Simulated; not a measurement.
**Na$_{2}$Te: strain energy, fitted**

Na$_{2}$Te, Fm-3m, a = 7.246 Å. The structure is a COD entry; whether it is the stable form wasn't checked. The program: PBEsol, PAW, 420 eV, Γ-centred 6×6×4 mesh on 6 atoms, Gaussian smearing 0.02 eV; no spin polarisation. Series: equal strain along all axes, cell held, atoms fixed by symmetry; x is the strain in per cent. y is the free energy over the unstrained cell, V0 = 31.698 Å³/atom.

| x (%) | y (meV/atom) |
| --- | --- |
| -4.5 | 42.85 |
| -3.0 | 18.16 |
| -1.5 | ? |
| 0.0 | 0.00 |
| 1.5 | 3.76 |
| 3.0 | 14.51 |
| 4.5 | 31.29 |

**Question.** Fit y = c2 x² + c3 x³ to the other rows, turn c2 into a modulus, and predict the missing energy.

**Answer.** Least squares on the rows shown. y = 1.8277 x² − 0.063791 x³. In eV per unit strain² c2 is 18.28; the stiffness is B for this strain (E = 9/2 B V0 ε², shape held): 2 × 18.28 × 160.2 / (9 × 31.698) = 21 GPa. The unstrained cell keeps some stress along the strain, worth a slope of -0.07 meV/atom per %, which the form leaves out. At x = -1.5 the fit asked for gives 4.33 meV/atom. The run gave 4.37 meV/atom, so the fit is 0.04 meV/atom too low, within the rms miss on the fitted rows (0.12 meV/atom).

Run times: 14 of the runs behind this (inputs of 6 atoms) needed 10 to 57 s of wall time each (median 27 s), on one thread of Arm Neoverse V1 or Intel Xeon Platinum 8175M (Skylake/Cascade Lake). The hosts were shared, and the program was a development build.
